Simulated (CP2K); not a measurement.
YC2 under changes of volume

One of the cells (13.945 Å³/atom); the others are scaled copies at fixed shape and fractional positions:

```
Y C
1.0
     4.04153    0.00000    0.00000
     0.69600    3.98115    0.00000
    -2.36877   -1.99058    2.60010
Y C
1 2
Direct
  0.00000 0.00000 0.00000
  0.60490 0.60490 0.00000
  0.39510 0.39510 0.00000
```

- Program: CP2K 2026.2
- Functional: PBEsol
- Potentials or basis: POTENTIAL_UZH Y GTH-PBE-q11, C GTH-PBE-q4; TZVP-MOLOPT-PBE-GTH basis
- Density cutoff: 6123 eV
- k mesh: 10 × 10 × 10
- Occupations: fermi-dirac, width 0.05 eV
- Spin: no spin polarisation

```tsv
volume (Å³/atom)	energy over the lowest point (meV/atom)	pressure (GPa)	largest force (eV/Å)
13.108	14.50	7.8	1.885
13.387	4.18	4.1	1.382
13.666	0.00	0.8	0.910
13.945	?	?	?
14.224	7.74	-5.0	0.049
14.503	18.65	-7.5	0.343
14.782	33.65	-9.7	0.713
```

Task: What does the run at 13.945 Å³/atom give?

Result: Energy over the lowest point 1.36 meV/atom; pressure -2.2 GPa; largest force 0.466 eV/Å.

Worked out: A Birch-Murnaghan fit of order 3 (a polynomial in V^(-2/3)) to the other rows has its minimum at 13.73 Å³/atom with B0 = V·E''(V) = 153 GPa and B' = 4.0 at fixed shape and positions, which overstates the stiffness. It gives 1.37 meV/atom at 13.945 Å³/atom, against the run's 1.36, and -dE/dV = -2.3 GPa, against -2.2.

Energies are extrapolated to zero smearing.

Caveats: the potentials were made for another functional, which shifts forces and pressure; the basis of atomic orbitals isn't converged, which shifts pressures, moduli and gaps.

Timing: 7 timed runs behind this (PBEsol single point; inputs of 3 atoms) took 95 s to 1.9 min of wall time each (median 1.7 min), on one thread of Arm Neoverse V2. Launch command: `OMP_NUM_THREADS=1 cp2k.psmp -i yc2_eos.inp -o yc2_eos.out`. The hosts were shared with other jobs.
